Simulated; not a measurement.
## NbIr: one input, then a changed one

The geometry is COD entry 2310164, unchecked; take it as a test cell.

First run: DFT, r2SCAN, all-electron LAPW, scalar-relativistic.

Command: `dft run input.yaml --threads 1 --pin off --max-ram 2048MiB --backend cpu --events-out ev --progress --plain --runs-dir out` The run took 110 s on 1 thread of Arm Neoverse V2 (shared host), peak memory 1.2 GiB.

```yaml
crystal:
  lattice:
    - [2.848, 0.0, 0.0]
    - [0.0, 2.848, 0.0]
    - [0.0, 0.0, 3.863]
  atoms:
    - { symbol: Nb, position: [0.5, 0.5, 0.5] }
    - { symbol: Ir, position: [0.0, 0.0, 0.0] }
kpoints:
  mp_grid: { grid: [14, 14, 11] }
  band_path:
    path:
      - [0.0, 0.0, 0.0]
      - [0.0, 0.5, 0.0]
      - [0.5, 0.5, 0.0]
      - [0.0, 0.0, 0.0]
      - [0.0, 0.0, 0.5]
      - [0.0, 0.5, 0.5]
      - [0.5, 0.5, 0.5]
      - [0.0, 0.0, 0.5]
      - [0.0, 0.5, 0.0]
    npoints: 5
scf:
  occupations: { method: fermi_dirac, width: 0.08 }
hamiltonian:
  xc: r2scan
  pseudopotentials: { kind: all_electron, lapw: { basis_error: 0.00025 } }
output:
  forces: true
  stress: true
  eigenvalues: true
```

Result: converged; pressure 3.16 GPa; no gap on the k mesh; 12 SCF iterations.

No spin–orbit coupling, which matters for the heavy atoms here.

A second input differs as follows:

```diff
@@ -23,4 +23,5 @@
 scf:
   occupations: { method: fermi_dirac, width: 0.08 }
+  max_iter: 60
 hamiltonian:
   xc: r2scan
@@ -30,3 +31,4 @@
   stress: true
   eigenvalues: true
+accuracy: [1, 2]
```

Q: What is wrong with it, and what does the program do?

A: The fault is a value of the wrong type. The run refused before any iteration. The log ends:
```
  --> <input>:33:11
   |
31 |   stress: true
32 |   eigenvalues: true
33 | accuracy: [1, 2]
   |           ^ expected string scalar
```
